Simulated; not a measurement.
**Zone-centre phonons of AlNi₂: input and output**

All numbers below come from DFT PBE, scalar-relativistic, plane waves, PAW.

Launched with:
```bash
dft run input.yaml --threads 2 --pin off --max-ram 7168MiB --backend cpu --events-out ev --progress --plain --runs-dir out
```

Input (bare energies are in eV):
```yaml
crystal:
  lattice:
    - [4.0298151538, 0.0, 0.0]
    - [-2.0149075769, 3.4899222957, 0.0]
    - [0.0, 0.0, 4.9686134247]
  atoms:
    - { symbol: Al, position: [0.3333333333, 0.6666666667, 0.191708714] }
    - { symbol: Al, position: [0.6666666667, 0.3333333333, 0.808291286] }
    - { symbol: Ni, position: [0.3333333333, 0.6666666667, 0.6869776469] }
    - { symbol: Ni, position: [0.6666666667, 0.3333333333, 0.3130223531] }
    - { symbol: Ni, position: [0.0, 0.0, 0.5] }
    - { symbol: Ni, position: [0.0, 0.0, 0.0] }
basis:
  ecutwfc: 420
kpoints:
  mp_grid: { grid: [12, 12, 8] }
hamiltonian:
  xc: pbe
scf:
  occupations: { method: fermi_dirac, width: 0.15 }
output:
  eigenvalues: true
phonons:
  method: dfpt
  eigenvectors: true
```

The end of the output:
```
--- Phonons (Γ-DFPT): 8 representative perturbations + reference, on 320 of 1152 k-points (Σ response iterations 32) ---
  k mesh reduced under 2 symmetry operations, with k and −k counted as one. Each operation leaves every solved perturbation unchanged. A smaller set is not used because it would not reduce the number of displacements ...
  ASR residual: 8.336e-4 → 0.000e0 eV/Å²; symmetrization residual: 2.738e-6 eV/Å²
  ASR residual per site (eV/Å²): 5.89e-5 5.89e-5 5.41e-4 5.41e-4 6.36e-4 8.34e-4
  Γ frequencies (cm⁻¹): 0.00 0.00 0.00 122.52 138.93 138.93 152.25 154.61 154.61 224.06 224.06 260.42 295.08 315.65 326.30 326.30 336.28 336.28
  non-analytic LO–TO correction: not included (Born effective charges unavailable; polar crystals: no LO–TO splitting at Γ)
```

Time: 9.9 min on 2 threads of Arm Neoverse V2, with other jobs on the host, peak memory 3.2 GiB.

In a metal, frequencies and elastic constants depend on the k mesh and the smearing, soft modes and shear constants most. Spin polarisation was left out, and a magnetic state may lie lower.